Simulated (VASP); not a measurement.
# MgAu (Pm-3m) in VASP: further runs, part 7 of 7

VASP 6.6.1. Earlier steps stand in the parts before.

## 104. Equation of state, LDA, 16.79 Å³/atom

Input file INCAR:

```
SYSTEM = MgAu
PREC = Accurate
ENCUT = 520
EDIFF = 1E-6
ISMEAR = 0
SIGMA = 0.1
LREAL = .False.
LASPH = .True.
NELM = 100
ALGO = Normal
ISIF = 2
LWAVE = .False.
LCHARG = .False.
ADDGRID = .False.
```

Input file KPOINTS:

```
Automatic mesh
0
Gamma
  15 15 15
  0 0 0
```

Input file POSCAR:

```
MgAu
1.0
    3.2260785573      0.0000000000      0.0000000000
    0.0000000000      3.2260785573      0.0000000000
    0.0000000000      0.0000000000      3.2260785573
Au Mg
1 1
Direct
    0.0000000000      0.0000000000      0.0000000000
    0.5000000000      0.5000000000      0.5000000000
```

Launch:

```bash
> cat potpaw_LDA.64/Au/POTCAR potpaw_LDA.64/Mg/POTCAR > POTCAR
> mpirun -np 1 vasp_std > vasp.out
```

Run time: 9 s. Hardware: 1 thread of Intel Xeon Platinum 8488C (Sapphire Rapids), shared host; peak memory 0.17 GiB.

The run converged, but some of its settings lie outside the range that counts as converged, so its numbers aren't taken as properties of the crystal.

What came out:

```yaml
Free_energy: -7.6199 eV
Pressure: -1.0 GPa
Band_gap_on_the_k_mesh: none (metal or under the smearing width)
```

## 105. Equation of state, LDA, 17.83 Å³/atom

INCAR is that of step 104.

KPOINTS is that of step 104.

Input file POSCAR:

```
MgAu
1.0
    3.2912694254      0.0000000000      0.0000000000
    0.0000000000      3.2912694254      0.0000000000
    0.0000000000      0.0000000000      3.2912694254
Au Mg
1 1
Direct
    0.0000000000      0.0000000000      0.0000000000
    0.5000000000      0.5000000000      0.5000000000
```

Potentials or basis: VASP PAW LDA potentials, release 64 (Au, Mg).

Launch:

```bash
> cat potpaw_LDA.64/Au/POTCAR potpaw_LDA.64/Mg/POTCAR > POTCAR
> mpirun -np 1 vasp_std > vasp.out
```

Run time: 9.4 s. Hardware: 1 thread of Intel Xeon Platinum 8488C (Sapphire Rapids), shared host; peak memory 0.17 GiB.

These settings aren't checked as converged: the numbers below hold their error.

What came out:

```
Free energy            : -7.5718 eV
Pressure               : -6.2 GPa
Band gap on the k mesh : none (metal or under the smearing width)
```

## 106. Equation of state, LDA, 16.79 Å³/atom

Changes to INCAR since step 105:

```diff
@@ -2,6 +2,6 @@
 PREC = Accurate
-ENCUT = 520
+ENCUT = 460
 EDIFF = 1E-6
 ISMEAR = 0
-SIGMA = 0.1
+SIGMA = 0.15
 LREAL = .False.
```

Input file KPOINTS:

```
Automatic mesh
0
Gamma
  17 17 17
  0 0 0
```

Input file POSCAR:

```
MgAu
1.0
    3.2260785573      0.0000000000      0.0000000000
    0.0000000000      3.2260785573      0.0000000000
    0.0000000000      0.0000000000      3.2260785573
Au Mg
1 1
Direct
    0.0000000000      0.0000000000      0.0000000000
    0.5000000000      0.5000000000      0.5000000000
```

Launch:

```bash
> cat potpaw_LDA.64/Au/POTCAR potpaw_LDA.64/Mg/POTCAR > POTCAR
> mpirun -np 1 vasp_std > vasp.out
```

It took 12 s on 1 thread of Intel Xeon Platinum 8488C (Sapphire Rapids), shared host; peak memory 0.17 GiB.

These settings aren't checked as converged: the numbers below hold their error.

What came out:

```
Free energy            : -7.6210 eV
Pressure               : -0.9 GPa
Band gap on the k mesh : none (metal or under the smearing width)
```

## 107. Equation of state, LDA, 17.83 Å³/atom

INCAR is that of step 106.

KPOINTS is that of step 106.

Input file POSCAR:

```
MgAu
1.0
    3.2912694254      0.0000000000      0.0000000000
    0.0000000000      3.2912694254      0.0000000000
    0.0000000000      0.0000000000      3.2912694254
Au Mg
1 1
Direct
    0.0000000000      0.0000000000      0.0000000000
    0.5000000000      0.5000000000      0.5000000000
```

Launch:

```bash
> cat potpaw_LDA.64/Au/POTCAR potpaw_LDA.64/Mg/POTCAR > POTCAR
> mpirun -np 1 vasp_std > vasp.out
```

Run time: 12 s. Hardware: 1 thread of Intel Xeon Platinum 8488C (Sapphire Rapids), shared host; peak memory 0.18 GiB.

These settings aren't checked as converged: the numbers below hold their error.

Results:

```
Free energy            : -7.5739 eV
Pressure               : -6.1 GPa
Band gap on the k mesh : none (metal or under the smearing width)
```

## 108. Equation of state, LDA, 16.79 Å³/atom

Changes to INCAR since step 107:

```diff
@@ -2,3 +2,3 @@
 PREC = Accurate
-ENCUT = 460
+ENCUT = 650
 EDIFF = 1E-6
```

Input file KPOINTS:

```
Automatic mesh
0
Gamma
  15 15 15
  0 0 0
```

Input file POSCAR:

```
MgAu
1.0
    3.2260785573      0.0000000000      0.0000000000
    0.0000000000      3.2260785573      0.0000000000
    0.0000000000      0.0000000000      3.2260785573
Au Mg
1 1
Direct
    0.0000000000      0.0000000000      0.0000000000
    0.5000000000      0.5000000000      0.5000000000
```

Potentials or basis: VASP PAW LDA potentials, release 64 (Au, Mg).

Launch:

```bash
> cat potpaw_LDA.64/Au/POTCAR potpaw_LDA.64/Mg/POTCAR > POTCAR
> mpirun -np 1 vasp_std > vasp.out
```

Wall time 18 s (1 thread of Intel Xeon Platinum 8488C (Sapphire Rapids), shared host); peak memory 0.2 GiB.

These settings aren't checked as converged: the numbers below hold their error.

Results:

- Free energy: -7.6215 eV
- Pressure: -1.0 GPa
- Band gap on the k mesh: none (metal or under the smearing width)

## 109. Equation of state, LDA, 17.83 Å³/atom

INCAR is that of step 108.

KPOINTS is that of step 108.

Input file POSCAR:

```
MgAu
1.0
    3.2912694254      0.0000000000      0.0000000000
    0.0000000000      3.2912694254      0.0000000000
    0.0000000000      0.0000000000      3.2912694254
Au Mg
1 1
Direct
    0.0000000000      0.0000000000      0.0000000000
    0.5000000000      0.5000000000      0.5000000000
```

Launch:

```bash
> cat potpaw_LDA.64/Au/POTCAR potpaw_LDA.64/Mg/POTCAR > POTCAR
> mpirun -np 1 vasp_std > vasp.out
```

Wall time 18 s (1 thread of Intel Xeon Platinum 8488C (Sapphire Rapids), shared host); peak memory 0.2 GiB.

The run converged, but some of its settings lie outside the range that counts as converged, so its numbers aren't taken as properties of the crystal.

Results:

* Free energy: -7.5737 eV
* Pressure: -6.1 GPa
* Band gap on the k mesh: none (metal or under the smearing width)

## 110. Equation of state, LDA, 16.79 Å³/atom

Changes to INCAR since step 109:

```diff
@@ -5,3 +5,3 @@
 ISMEAR = 0
-SIGMA = 0.15
+SIGMA = 0.1
 LREAL = .False.
```

KPOINTS is that of step 109.

Input file POSCAR:

```
MgAu
1.0
    3.2260785573      0.0000000000      0.0000000000
    0.0000000000      3.2260785573      0.0000000000
    0.0000000000      0.0000000000      3.2260785573
Au Mg
1 1
Direct
    0.0000000000      0.0000000000      0.0000000000
    0.5000000000      0.5000000000      0.5000000000
```

Launch:

```bash
> cat potpaw_LDA.64/Au/POTCAR potpaw_LDA.64/Mg/POTCAR > POTCAR
> mpirun -np 1 vasp_std > vasp.out
```

It took 18 s on 1 thread of Intel Xeon Platinum 8488C (Sapphire Rapids), shared host; peak memory 0.2 GiB.

These settings aren't checked as converged: the numbers below hold their error.

What came out:

- Free energy: -7.6200 eV
- Pressure: -1.0 GPa
- Band gap on the k mesh: none (metal or under the smearing width)

## 111. Equation of state, LDA, 17.83 Å³/atom

INCAR is that of step 110.

KPOINTS is that of step 110.

Input file POSCAR:

```
MgAu
1.0
    3.2912694254      0.0000000000      0.0000000000
    0.0000000000      3.2912694254      0.0000000000
    0.0000000000      0.0000000000      3.2912694254
Au Mg
1 1
Direct
    0.0000000000      0.0000000000      0.0000000000
    0.5000000000      0.5000000000      0.5000000000
```

Potentials or basis: VASP PAW LDA potentials, release 64 (Au, Mg).

Launch:

```bash
> cat potpaw_LDA.64/Au/POTCAR potpaw_LDA.64/Mg/POTCAR > POTCAR
> mpirun -np 1 vasp_std > vasp.out
```

Run time: 18 s. Hardware: 1 thread of Intel Xeon Platinum 8488C (Sapphire Rapids), shared host; peak memory 0.2 GiB.

The run converged, but some of its settings lie outside the range that counts as converged, so its numbers aren't taken as properties of the crystal.

Results:

```
Free energy            : -7.5719 eV
Pressure               : -6.1 GPa
Band gap on the k mesh : none (metal or under the smearing width)
```

## 112. Equation of state, LDA, 16.79 Å³/atom

Changes to INCAR since step 111:

```diff
@@ -2,6 +2,6 @@
 PREC = Accurate
-ENCUT = 650
+ENCUT = 520
 EDIFF = 1E-6
 ISMEAR = 0
-SIGMA = 0.1
+SIGMA = 0.15
 LREAL = .False.
```

Input file KPOINTS:

```
Automatic mesh
0
Gamma
  17 17 17
  0 0 0
```

Input file POSCAR:

```
MgAu
1.0
    3.2260785573      0.0000000000      0.0000000000
    0.0000000000      3.2260785573      0.0000000000
    0.0000000000      0.0000000000      3.2260785573
Au Mg
1 1
Direct
    0.0000000000      0.0000000000      0.0000000000
    0.5000000000      0.5000000000      0.5000000000
```

Launch:

```bash
> cat potpaw_LDA.64/Au/POTCAR potpaw_LDA.64/Mg/POTCAR > POTCAR
> mpirun -np 1 vasp_std > vasp.out
```

Wall time 12 s (1 thread of Intel Xeon Platinum 8488C (Sapphire Rapids), shared host); peak memory 0.19 GiB.

The run converged, but some of its settings lie outside the range that counts as converged, so its numbers aren't taken as properties of the crystal.

What came out:

| Item | Value |
| --- | --- |
| Free energy | -7.6207 eV |
| Pressure | -1.0 GPa |
| Band gap on the k mesh | none (metal or under the smearing width) |

## 113. Equation of state, LDA, 17.83 Å³/atom

INCAR is that of step 112.

KPOINTS is that of step 112.

Input file POSCAR:

```
MgAu
1.0
    3.2912694254      0.0000000000      0.0000000000
    0.0000000000      3.2912694254      0.0000000000
    0.0000000000      0.0000000000      3.2912694254
Au Mg
1 1
Direct
    0.0000000000      0.0000000000      0.0000000000
    0.5000000000      0.5000000000      0.5000000000
```

Launch:

```bash
> cat potpaw_LDA.64/Au/POTCAR potpaw_LDA.64/Mg/POTCAR > POTCAR
> mpirun -np 1 vasp_std > vasp.out
```

Run time: 12 s. Hardware: 1 thread of Intel Xeon Platinum 8488C (Sapphire Rapids), shared host; peak memory 0.19 GiB.

These settings aren't checked as converged: the numbers below hold their error.

Results:

```
Free energy            : -7.5736 eV
Pressure               : -6.1 GPa
Band gap on the k mesh : none (metal or under the smearing width)
```

## 114. Equation of state, LDA, 16.79 Å³/atom

Changes to INCAR since step 113:

```diff
@@ -5,3 +5,3 @@
 ISMEAR = 0
-SIGMA = 0.15
+SIGMA = 0.1
 LREAL = .False.
```

KPOINTS is that of step 113.

Input file POSCAR:

```
MgAu
1.0
    3.2260785573      0.0000000000      0.0000000000
    0.0000000000      3.2260785573      0.0000000000
    0.0000000000      0.0000000000      3.2260785573
Au Mg
1 1
Direct
    0.0000000000      0.0000000000      0.0000000000
    0.5000000000      0.5000000000      0.5000000000
```

Potentials or basis: VASP PAW LDA potentials, release 64 (Au, Mg).

Launch:

```bash
> cat potpaw_LDA.64/Au/POTCAR potpaw_LDA.64/Mg/POTCAR > POTCAR
> mpirun -np 1 vasp_std > vasp.out
```

Wall time 13 s (1 thread of Intel Xeon Platinum 8488C (Sapphire Rapids), shared host); peak memory 0.18 GiB.

These settings aren't checked as converged: the numbers below hold their error.

Results:

| Item | Value |
| --- | --- |
| Free energy | -7.6188 eV |
| Pressure | -1.0 GPa |
| Band gap on the k mesh | none (metal or under the smearing width) |

## 115. Equation of state, LDA, 17.83 Å³/atom

INCAR is that of step 114.

KPOINTS is that of step 114.

Input file POSCAR:

```
MgAu
1.0
    3.2912694254      0.0000000000      0.0000000000
    0.0000000000      3.2912694254      0.0000000000
    0.0000000000      0.0000000000      3.2912694254
Au Mg
1 1
Direct
    0.0000000000      0.0000000000      0.0000000000
    0.5000000000      0.5000000000      0.5000000000
```

Launch:

```bash
> cat potpaw_LDA.64/Au/POTCAR potpaw_LDA.64/Mg/POTCAR > POTCAR
> mpirun -np 1 vasp_std > vasp.out
```

Run time: 12 s. Hardware: 1 thread of Intel Xeon Platinum 8488C (Sapphire Rapids), shared host; peak memory 0.19 GiB.

The run converged, but some of its settings lie outside the range that counts as converged, so its numbers aren't taken as properties of the crystal.

Results:

```
Free energy            : -7.5718 eV
Pressure               : -6.1 GPa
Band gap on the k mesh : none (metal or under the smearing width)
```

## 116. Equation of state, LDA, 16.79 Å³/atom

Changes to INCAR since step 115:

```diff
@@ -2,6 +2,6 @@
 PREC = Accurate
-ENCUT = 520
+ENCUT = 900
 EDIFF = 1E-6
 ISMEAR = 0
-SIGMA = 0.1
+SIGMA = 0.15
 LREAL = .False.
```

Input file KPOINTS:

```
Automatic mesh
0
Gamma
  13 13 13
  0 0 0
```

Input file POSCAR:

```
MgAu
1.0
    3.2260785573      0.0000000000      0.0000000000
    0.0000000000      3.2260785573      0.0000000000
    0.0000000000      0.0000000000      3.2260785573
Au Mg
1 1
Direct
    0.0000000000      0.0000000000      0.0000000000
    0.5000000000      0.5000000000      0.5000000000
```

Launch:

```bash
> cat potpaw_LDA.64/Au/POTCAR potpaw_LDA.64/Mg/POTCAR > POTCAR
> mpirun -np 1 vasp_std > vasp.out
```

Wall time 15 s (1 thread of Intel Xeon Platinum 8488C (Sapphire Rapids), shared host); peak memory 0.22 GiB.

The run converged, but some of its settings lie outside the range that counts as converged, so its numbers aren't taken as properties of the crystal.

What came out:

```
Free energy            : -7.6174 eV
Pressure               : -1.0 GPa
Band gap on the k mesh : none (metal or under the smearing width)
```

## 117. Equation of state, LDA, 17.83 Å³/atom

INCAR is that of step 116.

KPOINTS is that of step 116.

Input file POSCAR:

```
MgAu
1.0
    3.2912694254      0.0000000000      0.0000000000
    0.0000000000      3.2912694254      0.0000000000
    0.0000000000      0.0000000000      3.2912694254
Au Mg
1 1
Direct
    0.0000000000      0.0000000000      0.0000000000
    0.5000000000      0.5000000000      0.5000000000
```

Potentials or basis: VASP PAW LDA potentials, release 64 (Au, Mg).

Launch:

```bash
> cat potpaw_LDA.64/Au/POTCAR potpaw_LDA.64/Mg/POTCAR > POTCAR
> mpirun -np 1 vasp_std > vasp.out
```

Wall time 15 s (1 thread of Intel Xeon Platinum 8488C (Sapphire Rapids), shared host); peak memory 0.23 GiB.

These settings aren't checked as converged: the numbers below hold their error.

What came out:

- Free energy: -7.5690 eV
- Pressure: -6.1 GPa
- Band gap on the k mesh: none (metal or under the smearing width)

## 118. Equation of state, LDA, 16.79 Å³/atom

Changes to INCAR since step 117:

```diff
@@ -2,6 +2,6 @@
 PREC = Accurate
-ENCUT = 900
+ENCUT = 650
 EDIFF = 1E-6
 ISMEAR = 0
-SIGMA = 0.15
+SIGMA = 0.1
 LREAL = .False.
```

Input file KPOINTS:

```
Automatic mesh
0
Gamma
  17 17 17
  0 0 0
```

Input file POSCAR:

```
MgAu
1.0
    3.2260785573      0.0000000000      0.0000000000
    0.0000000000      3.2260785573      0.0000000000
    0.0000000000      0.0000000000      3.2260785573
Au Mg
1 1
Direct
    0.0000000000      0.0000000000      0.0000000000
    0.5000000000      0.5000000000      0.5000000000
```

Launch:

```bash
> cat potpaw_LDA.64/Au/POTCAR potpaw_LDA.64/Mg/POTCAR > POTCAR
> mpirun -np 1 vasp_std > vasp.out
```

It took 24 s on 1 thread of Intel Xeon Platinum 8488C (Sapphire Rapids), shared host; peak memory 0.22 GiB.

The run converged, but some of its settings lie outside the range that counts as converged, so its numbers aren't taken as properties of the crystal.

Results:

- Free energy: -7.6189 eV
- Pressure: -0.9 GPa
- Band gap on the k mesh: none (metal or under the smearing width)

## 119. Equation of state, LDA, 17.83 Å³/atom

INCAR is that of step 118.

KPOINTS is that of step 118.

Input file POSCAR:

```
MgAu
1.0
    3.2912694254      0.0000000000      0.0000000000
    0.0000000000      3.2912694254      0.0000000000
    0.0000000000      0.0000000000      3.2912694254
Au Mg
1 1
Direct
    0.0000000000      0.0000000000      0.0000000000
    0.5000000000      0.5000000000      0.5000000000
```

Launch:

```bash
> cat potpaw_LDA.64/Au/POTCAR potpaw_LDA.64/Mg/POTCAR > POTCAR
> mpirun -np 1 vasp_std > vasp.out
```

It took 24 s on 1 thread of Intel Xeon Platinum 8488C (Sapphire Rapids), shared host; peak memory 0.23 GiB.

These settings aren't checked as converged: the numbers below hold their error.

Results:

* Free energy: -7.5719 eV
* Pressure: -6.0 GPa
* Band gap on the k mesh: none (metal or under the smearing width)

## 120. Equation of state, LDA, 16.79 Å³/atom

Changes to INCAR since step 119:

```diff
@@ -2,3 +2,3 @@
 PREC = Accurate
-ENCUT = 650
+ENCUT = 900
 EDIFF = 1E-6
```

Input file KPOINTS:

```
Automatic mesh
0
Gamma
  15 15 15
  0 0 0
```

Input file POSCAR:

```
MgAu
1.0
    3.2260785573      0.0000000000      0.0000000000
    0.0000000000      3.2260785573      0.0000000000
    0.0000000000      0.0000000000      3.2260785573
Au Mg
1 1
Direct
    0.0000000000      0.0000000000      0.0000000000
    0.5000000000      0.5000000000      0.5000000000
```

Potentials or basis: VASP PAW LDA potentials, release 64 (Au, Mg).

Launch:

```bash
> cat potpaw_LDA.64/Au/POTCAR potpaw_LDA.64/Mg/POTCAR > POTCAR
> mpirun -np 1 vasp_std > vasp.out
```

Run time: 22 s. Hardware: 1 thread of Intel Xeon Platinum 8488C (Sapphire Rapids), shared host; peak memory 0.25 GiB.

These settings aren't checked as converged: the numbers below hold their error.

Results:

```
Free energy            : -7.6199 eV
Pressure               : -1.0 GPa
Band gap on the k mesh : none (metal or under the smearing width)
```

## 121. Equation of state, LDA, 17.83 Å³/atom

INCAR is that of step 120.

KPOINTS is that of step 120.

Input file POSCAR:

```
MgAu
1.0
    3.2912694254      0.0000000000      0.0000000000
    0.0000000000      3.2912694254      0.0000000000
    0.0000000000      0.0000000000      3.2912694254
Au Mg
1 1
Direct
    0.0000000000      0.0000000000      0.0000000000
    0.5000000000      0.5000000000      0.5000000000
```

Launch:

```bash
> cat potpaw_LDA.64/Au/POTCAR potpaw_LDA.64/Mg/POTCAR > POTCAR
> mpirun -np 1 vasp_std > vasp.out
```

Run time: 21 s. Hardware: 1 thread of Intel Xeon Platinum 8488C (Sapphire Rapids), shared host; peak memory 0.26 GiB.

These settings aren't checked as converged: the numbers below hold their error.

What came out:

| Property | Result |
| --- | --- |
| Free energy | -7.5718 eV |
| Pressure | -6.1 GPa |
| Band gap on the k mesh | none (metal or under the smearing width) |
